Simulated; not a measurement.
## A point defect in AlN

Method: DFT PBE, scalar-relativistic, plane waves, PAW. Settings: 420 eV cutoff, 2×2×2 k-mesh, shifted by half a step, Gaussian smearing of 0.01 eV, collinear spin in charge +1, -1 alone.

Host crystal, relaxed:

```
Al N
1.0
     3.13021    0.00000    0.00000
    -1.56510    2.71084    0.00000
     0.00000    0.00000    5.01804
Al N
2 2
Cartesian
  1.5651 0.9036 2.5052
  0.0000 1.8072 5.0142
  1.5651 0.9036 4.4197
  0.0000 1.8072 1.9107
```

Supercell of 48 atoms, rows in host cell vectors: 0 -2 1; 2 2 1; -2 0 1. Atoms relax at the host's cell, keeping the symmetry that the supercell leaves at the site. The cell is small, so energies carry finite-size errors of tenths of an eV. The host's Kohn–Sham gap is 4.03 eV. Atoms are taken from and returned to the elements' standard states. Charged cells are corrected for image charges with the computed static dielectric tensor (mean 8.8) and aligned with the host's potential at far atoms (alignment terms reach 0.29 eV). No band-filling term is added, and the Fermi level counts from the host's valence band top.

Starting moments were lost in some runs.

The defect is a foreign atom on an Al site at (0.667, 0.333, 0.499) of the host cell.

```tsv
charge	E_f at the valence band top (eV)	over the neutral state (eV)	moment (μB)	largest move (Å)	atoms near the site
+1	2.52	0.23	0.50	0.24	3 N at 1.67 Å, 1 N at 1.70 Å
0	2.29	0.00	0.00	0.23	1 N at 1.68 Å, 3 N at 1.69 Å
-1	7.33	5.03	0.00	0.24	1 N at 1.67 Å, 3 N at 1.68 Å
```

Among the charges computed the stable one is 0 at the valence band top and stays so across the gap. In charge +1, -1 the extra carrier would gain by moving to a band edge of the host, so it isn't bound in the gap. In charge +1, -1 the cell has partly filled bands: a level of the defect may be part filled, the carrier may sit in the host's bands, or levels may cross between the k points, so transitions that involve it are doubtful. Fractional moments come from partly filled bands of the small cell.

**Question.** Which element is it? Judge by the nearest distance in charge 0 and covalent radii.
A. Pt
B. Mo
C. Sr
D. B
E. Cr

**Answer.** D. The nearest neighbour is N at 1.68 Å, and the summed covalent radii with N are 1.55 Å for B, 2.10 Å for Cr, 2.25 Å for Mo, 2.07 Å for Pt, 2.66 Å for Sr, so B fits best. Bonds can miss such sums by a tenth of an ångström or more.

Run times: 7 of the runs behind this took 0.82 to 97 s of wall time each (median 4 s), on 1 to 8 threads of Arm Neoverse V2 (where recorded). For example: PBE single point, 3.9 s on 4 threads; PBE relaxation (3 runs), 48 to 97 s each on 4 threads. Launch command of the longest: `dft run input.yaml --threads 4 --pin off --max-ram 6144MiB --backend cpu --events-out ev --progress --plain --runs-dir out`. Each time covers all that its run computed. Some machines were shared with other jobs. The program was a development build.
